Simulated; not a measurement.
La2O3:

```
CELL_PARAMETERS angstrom
6.37027 0.00000 0.00000
-3.18514 5.51682 0.00000
0.00000 0.00000 3.28989
ATOMIC_POSITIONS crystal
La 0.66667 0.33333 0.49810
La 0.33333 0.66667 0.50190
O 0.50461 0.00000 0.00000
O 0.00000 0.50461 0.00000
O 0.49539 0.49539 0.00000
```

The cell comes from a database or a generator and needn't be the stable form of this composition.

Base run:

```yaml
Program: an electronic-structure code
Functional: r2SCAN
Potentials_or_basis: all-electron LAPW, scalar-relativistic
Cutoff: 233 eV
Density_cutoff: 933 eV
Basis_error_allowed: 0.002 eV/atom
k_mesh: 5 × 5 × 8
Occupations: fermi-dirac, width 0.05 eV
Spin: no spin polarisation
```

Its results: band gap on the k mesh 1.96 eV, indirect (least direct gap 2.44 eV); pressure -0.9 GPa; largest force 0.038 eV/Å.

The run is repeated on the same cell with these changes: functional from r2SCAN to PBEsol. What comes out?

Band gap on the k mesh 1.56 eV, indirect (least direct gap 2.01 eV); pressure -3.1 GPa; largest force 0.044 eV/Å.

r2SCAN gives the wider gap, since meta-GGAs in the generalised Kohn-Sham scheme recover part of the derivative discontinuity.

Caveats: spin-orbit coupling is left out, which moves the levels of the heavy elements.

Not every run made on this cell is shown here.

Wall time of the runs with 5 atoms in the input: PBEsol band structure, 14 s on 4 threads of Intel Xeon 6975P-C (Granite Rapids); r2SCAN band structure, 28 s on 4 threads of AMD EPYC 7R43 (Zen 3). The times give a sense of scale, and aren't a controlled comparison. The hosts were shared, and the program was a development build.
